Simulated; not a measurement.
## TiRh: the effect of functional

The system is TiRh.

```
Rh Ti
1.0
     2.96795    0.00000    0.00000
     0.00000    2.96795    0.00000
     0.00000    0.00000    3.32752
Rh Ti
1 1
Direct
  0.00000 0.00000 0.00000
  0.50000 0.50000 0.50000
```

The cell isn't the ideal one: volume scaled by 0.98.

Alike in all runs:

| Quantity | Value |
| --- | --- |
| Program | unnamed code |
| Task | single point |
| Potentials or basis | built-in PAW |
| k mesh | 9 × 9 × 8 |
| Occupations | fermi-dirac, width 0.05 eV |
| Spin | no spin polarisation |

Task: One run gave: pressure -8.3 GPa. Which functional did it use?
A. LDA
B. r2SCAN
C. PBEsol

Result: A.

| functional | cutoff | pressure (GPa) |
| --- | --- | --- |
| LDA | 420 eV (not typed: the program's choice for these potentials) | -8.3 |
| PBEsol | 420 eV (not typed: the program's choice for these potentials) | -2.9 |
| r2SCAN | 500 eV (not typed: the program's choice for these potentials) | 1.0 |

Caveats: the PAW data sets come from PBE, with cores solved anew for the run's functional, which leaves a small shift of forces and pressure.

Wall-clock times with 2 atoms in the input: LDA single point, 4.6 s; PBEsol single point, 5.5 s; r2SCAN single point, 13 s. They ran on 2 threads of Intel Xeon at 2.5 GHz (Skylake/Cascade Lake). Each time covers all that its run computed. The hosts were shared, and the program was a development build.
